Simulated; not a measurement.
# Al4C3: normal modes

Aim: for Al4C3, get the zone-centre phonons.

Computed with an electronic-structure code (DFT PBEsol, scalar-relativistic, plane waves, PAW, unless a step's input says otherwise).

2 further runs of the same task are left out: 1 that didn't finish, 1 set aside as unsound or not needed.

## Step 1: The structure to begin with

Symmetry: R-3m, No. 166, trigonal system. The conventional cell has a = 3.338 Å, b = 3.338 Å, c = 24.982 Å, α = 90.00°, β = 90.00°, γ = 120.00°. Al (site symmetry 3m) is surrounded by 4 C at 1.96 to 2.17 Å. Al (site symmetry 3m) has 4 C at 1.92 to 2.17 Å as nearest neighbours. C (site symmetry 3m) has 5 Al at 1.92 to 2.17 Å as nearest neighbours. Around C (site symmetry -3m) lie 6 Al at 2.17 Å.

As a file:

```
Al C
1.0
     1.66905    0.96363    8.32744
    -1.66905    0.96363    8.32744
     0.00000   -1.92725    8.32744
Al C
4 3
Cartesian
  0.0000 0.0000 3.2458
  0.0000 0.0000 21.7365
  0.0000 0.0000 7.3318
  0.0000 0.0000 17.6505
  0.0000 0.0000 5.4126
  0.0000 0.0000 19.5697
  0.0000 0.0000 0.0000
```

This cell was relaxed beforehand with the same method: volume 11.48 Å³/atom, gap on the mesh 1.25 eV.

## Step 2: The undisturbed cell

Input file input.yaml:

```yaml
crystal:
  lattice:
    - [1.6690488717, 0.9636258154, 8.3274397786]
    - [-1.6690488717, 0.9636258154, 8.3274397786]
    - [0.0, -1.9272516308, 8.3274397786]
  atoms:
    - { symbol: Al, position: [0.1299256024, 0.1299256024, 0.1299256024] }
    - { symbol: Al, position: [0.8700743976, 0.8700743976, 0.8700743976] }
    - { symbol: Al, position: [0.2934802292, 0.2934802292, 0.2934802292] }
    - { symbol: Al, position: [0.7065197708, 0.7065197708, 0.7065197708] }
    - { symbol: C, position: [0.2166570177, 0.2166570177, 0.2166570177] }
    - { symbol: C, position: [0.7833429823, 0.7833429823, 0.7833429823] }
    - { symbol: C, position: [0.0, 0.0, 0.0] }
basis:
  ecutwfc: 420
kpoints:
  mp_grid: { grid: [12, 12, 12] }
hamiltonian:
  xc: pbesol
scf:
  occupations: { method: gaussian, width: 0.05 }
output:
  forces: true
  stress: true
  eigenvalues: true
```

On the command line:

```console
$ dft run input.yaml --threads 2 --pin off --max-ram 5120MiB --backend cpu --events-out ev --progress --plain --runs-dir out
```

Output, shortened:

```text
Warning: RAYON_NUM_THREADS=2 ignored (pool sized by the plan → 2); use --threads N
[...]
Pseudopotentials: kind: paw
Pseudopotential: Al, paw, valence charge 3, recommended cutoff 420 eV (normal), Al.paw
Pseudopotential: C, paw, valence charge 4, recommended cutoff 420 eV (normal), C.paw
Functional definition: PBEsol
[...]
Crystal: 7 atoms, lattice volume = 80.360 Å³
Basis set: ecut = 420 eV, 1575 PW (Γ), FFT grids on a1−a3, a2−a3, a3, exchange–correlation on 48×48×120 points (8 copies of the dense FFT grid, shifted against one another)
Bands: 19, of which v1, the nominal top of the filled ones, is band 12 counted from 1 (11 counted from 0)
Symmetry: 12 space group operations
Space group: R-3m (ITA 166), of the structure as read, at distance tolerance 4.3e-5 Å
k-points: 189 of 1728
[...]
SCF iter   1: F=—  HF=-2838.941208 eV  |F-HF|=—  |Δ(HF+E_count)|=         —  Δρ=6.48e-3  dr2=4.55e-2  ethr=1.77e-3  ⟨swp⟩=6.4  Hψ=21839  notcnv=0  defer=46
[...]
SCF iter   6: F=-2838.928178 eV  HF=-2838.928178 eV  |F-HF|=5.13e-9  |Δ(HF+E_count)|=   1.93e-7  Δρ=7.03e-6  dr2=3.33e-8  ethr=4.17e-10  ⟨swp⟩=8.3  Hψ=15589  notcnv=0
[...]
SCF converged after 6 iterations
Free energy (F): -2838.928178 eV
[...]
E sigma→0 (E₀):  -2838.928178 eV
Fermi energy:    8.703909 eV
[...]
--- Forces (eV/Å), atoms counted from 1 ---
  atom   1  Al     0.00000000     0.00000000     0.00054369
  atom   2  Al     0.00000000    -0.00000000    -0.00054369
  atom   3  Al     0.00000000     0.00000000    -0.00439214
  atom   4  Al     0.00000000    -0.00000000     0.00439214
  atom   5  C      0.00000000    -0.00000000     0.00362809
  atom   6  C      0.00000000     0.00000000    -0.00362809
  atom   7  C      0.00000000     0.00000000     0.00000000
[...]
--- Stress (GPa, compression-positive) ---
        0.006313       0.000000       0.000000
        0.000000       0.006313       0.000000
        0.000000       0.000000      -0.036416
  P = ⅓ Tr σ = -0.0079 GPa (-0.079 kbar)
--- Band table (eV; the first three rows and the last of 189) ---
  k-point 0: bands = ["-5.5811", "-4.3786", "-3.2268", "2.3872", "2.7260", "6.8441", "6.8441", "7.2813", "7.2813", "7.7225", "8.0792", "8.0792", "11.0885", "12.1415", "13.5515", "13.6345", "13.6345", "15.1994"]
[...]
```

It took 6.9 s on 2 threads of Arm Neoverse V1, shared host; peak memory 0.49 GiB.

Reference values: F = -2838.9282 eV; pressure -0.01 GPa; largest force 0.004 eV/Å; gap on the mesh 1.25 eV.

## Step 3: Zone-centre phonons by finite displacements

input.yaml, as its differences from that of step 2:

```diff
@@ -22,4 +22,8 @@
 output:
-  forces: true
-  stress: true
   eigenvalues: true
+phonons:
+  method: fd
+  supercell: [1, 1, 1]
+  amplitude: 0.02
+  eigenvectors: true
+  dielectric: false
```

On the command line:

```console
$ dft run input.yaml --threads 2 --pin off --max-ram 5120MiB --backend cpu --events-out ev --progress --plain --runs-dir out
```

Output, shortened:

```text
Warning: RAYON_NUM_THREADS=2 ignored (pool sized by the plan → 2); use --threads N
[...]
Pseudopotentials: kind: paw
Pseudopotential: Al, paw, valence charge 3, recommended cutoff 420 eV (normal), Al.paw
Pseudopotential: C, paw, valence charge 4, recommended cutoff 420 eV (normal), C.paw
Functional definition: PBEsol
[...]
Crystal: 7 atoms, lattice volume = 80.360 Å³
Basis set: ecut = 420 eV, 1575 PW (Γ), exchange–correlation on 120×120×120 points (8 copies of the dense FFT grid, shifted against one another)
Bands: 19, of which v1, the nominal top of the filled ones, is band 12 counted from 1 (11 counted from 0)
Symmetry: 12 space group operations
k-points: 189 of 1728
[...]
SCF iter   1: F=—  HF=-2838.941205 eV  |F-HF|=—  |Δ(HF+E_count)|=         —  Δρ=6.48e-3  dr2=4.55e-2  ethr=1.77e-3  ⟨swp⟩=6.4  Hψ=21795  notcnv=0  defer=46
[...]
Symmetry: 2 space group operations
[...]
  k-point 0: bands = ["-5.5810", "-4.3786", "-3.2268", "2.3871", "2.7260", "6.8442", "6.8442", "7.2812", "7.2812", "7.7225", "8.0791", "8.0791", "11.0886", "12.1415", "13.5515", "13.6345", "13.6345", "15.1995", "15.8515"]
[...]
--- Phonons: 7 displaced members + reference (amplitude 0.02 Å, Σ member SCF iterations 50) ---
  symmetry images taken by strict's conditions (phonons.symmetry_images: auto; settled by no image being taken that strict refuses)
  ASR residual: 1.099e-3 → 0.000e0 eV/Å²; symmetrization residual: 6.965e-4 eV/Å²
  largest component of a force at the reference: 4.3e-3 eV/Å
  ASR residual per site (eV/Å²): 3.57e-4 3.57e-4 2.80e-4 2.80e-4 6.95e-4 6.95e-4 1.10e-3
  Γ frequencies (cm⁻¹): 0.00 0.00 0.00 167.90 167.90 250.65 250.65 283.50 283.50 326.60 347.09 426.02 426.02 484.60 551.75 711.86 722.82 722.82 730.22 730.22 856.92
  density of states and harmonic sums: on the 21×21×21 q-mesh, interpolated from the force constants of a 1×1×1 supercell (no non-analytic term)
  largest difference from the sums on the solved wave vectors: F 2.08e-1 eV, S 4.67e-4 and C_V 2.58e-4 eV/K
[...]
```

Wall time 3.4 min (2 threads of Arm Neoverse V1, shared host); peak memory 1.1 GiB.

Wavenumbers in cm⁻¹, from the file of eigenvectors (i: imaginary; no LO–TO term): 1: 0, 2: 0, 3: 0, 4: 168, 5: 168, 6: 251, 7: 251, 8: 284, 9: 284, 10: 327, 11: 347, 12: 426, 13: 426, 14: 485, 15: 552, 16: 712, 17: 723, 18: 723, 19: 730, 20: 730, 21: 857. Three modes near zero are the rigid translations.

## Step 4: Summary of results

```
quantity                  value
   modes  21 from 0 to 857 cm⁻¹
```

What this shows: The cell is stable against its own zone-centre modes, which says nothing of other wave vectors.
